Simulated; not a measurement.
## NiS (Millerite): band structure with PBE

The system is NiS (Millerite).

```xyz
6
Lattice="4.8095 2.7768 1.0500 -4.8095 2.7768 1.0500 0.0000 -5.5535 1.0500" Properties=species:S:1:pos:R:3 pbc="T T T"
Ni    1.2670    0.7315    0.2772
Ni    0.0000   -1.4630    0.2772
Ni   -1.2670    0.7315    0.2772
S    -1.6218   -0.9363    1.9416
S     0.0000    1.8727    1.9416
S     1.6218   -0.9363    1.9416
```

```json
{
  "Program": "unnamed code",
  "Task": "band structure",
  "Functional": "PBE",
  "Potentials or basis": "built-in PAW",
  "Cutoff": "420 eV (not typed: the program's choice for these potentials)",
  "k mesh": "9 × 9 × 9",
  "Occupations": "fermi-dirac, width 0.05 eV",
  "Spin": "collinear spin, ferromagnetic start",
  "Starting moments": "[1.0, 1.0, 1.0, 0.0, 0.0, 0.0] μB",
  "Path": "[[\"G\", \"P\", \"Z\", \"Q\", \"G\", \"F\", \"P1\", \"Q1\", \"L\", \"Z\"]]",
  "Points for each segment of the path": "14"
}
```

```yaml
Pressure: -1.3 GPa
Largest_force: 0.101 eV/Å
Band_gap_on_the_k_mesh: none (metal or under the smearing width)
Net_moment: 0.00 μB per cell
Absolute_moment: 0.00 μB per cell
```

Forces on the atoms (eV/Å):
```
Ni   0.032  0.018  0.053
Ni   0.000 -0.037  0.053
Ni  -0.032  0.018  0.053
S    0.074  0.043 -0.053
S    0.000 -0.086 -0.053
S   -0.074  0.043 -0.053
```

Stress tensor (GPa, compression positive):
```
-1.35  0.00  0.00
 0.00 -1.35  0.00
 0.00  0.00 -1.22
```

Levels at the corners of the path, in eV from the Fermi level:
Spin up:
```tsv
point	band 32	band 33	band 34	band 35	band 36	band 37	band 38	band 39	band 40	band 41
Γ	-1.53	-1.53	-0.92	-0.19	0.74	0.74	0.89	0.89	3.87	6.54
P	-1.58	-1.58	-1.04	-1.03	0.48	0.48	1.12	1.12	3.92	5.17
Z	-1.47	-1.47	-1.34	-0.67	-0.67	0.33	0.33	1.43	3.50	4.95
Q	-1.50	-1.50	-1.10	-0.72	-0.72	0.33	0.33	0.76	3.06	4.50
Γ	-1.53	-1.53	-0.92	-0.19	0.74	0.74	0.89	0.89	3.87	6.54
F	-1.58	-1.49	-1.16	-0.91	0.00	0.70	1.01	1.37	4.08	5.60
P1	-1.58	-1.58	-1.04	-1.03	0.48	0.48	1.12	1.12	3.92	5.17
Q1	-1.50	-1.50	-1.10	-0.72	-0.72	0.33	0.33	0.76	3.06	4.50
L	-1.55	-1.45	-1.35	-1.09	-0.96	0.48	0.62	0.95	3.02	3.82
Z	-1.47	-1.47	-1.34	-0.67	-0.67	0.33	0.33	1.43	3.50	4.95
```
Spin down:
| point | band 32 | band 33 | band 34 | band 35 | band 36 | band 37 | band 38 | band 39 | band 40 | band 41 |
| --- | --- | --- | --- | --- | --- | --- | --- | --- | --- | --- |
| Γ | -1.53 | -1.53 | -0.92 | -0.19 | 0.74 | 0.74 | 0.89 | 0.89 | 3.87 | 6.54 |
| P | -1.58 | -1.58 | -1.04 | -1.03 | 0.48 | 0.48 | 1.12 | 1.12 | 3.92 | 5.17 |
| Z | -1.47 | -1.47 | -1.34 | -0.67 | -0.67 | 0.33 | 0.33 | 1.43 | 3.50 | 4.95 |
| Q | -1.50 | -1.50 | -1.10 | -0.72 | -0.72 | 0.33 | 0.33 | 0.76 | 3.06 | 4.50 |
| Γ | -1.53 | -1.53 | -0.92 | -0.19 | 0.74 | 0.74 | 0.89 | 0.89 | 3.87 | 6.54 |
| F | -1.58 | -1.49 | -1.16 | -0.91 | 0.00 | 0.70 | 1.01 | 1.37 | 4.08 | 5.60 |
| P1 | -1.58 | -1.58 | -1.04 | -1.03 | 0.48 | 0.48 | 1.12 | 1.12 | 3.92 | 5.17 |
| Q1 | -1.50 | -1.50 | -1.10 | -0.72 | -0.72 | 0.33 | 0.33 | 0.76 | 3.06 | 4.50 |
| L | -1.55 | -1.45 | -1.35 | -1.09 | -0.96 | 0.48 | 0.62 | 0.95 | 3.02 | 3.82 |
| Z | -1.47 | -1.47 | -1.34 | -0.67 | -0.67 | 0.33 | 0.33 | 1.43 | 3.50 | 4.95 |

Wall time 23 s on 2 threads of AMD EPYC 9R45 96-Core Processor (Zen 5) (shared host), peak memory 0.79 GiB.

Caveat: the starting moments weren't kept. With open d or f shells a metallic result of PBE can be an artefact of self-interaction; +U or a hybrid may open a gap.
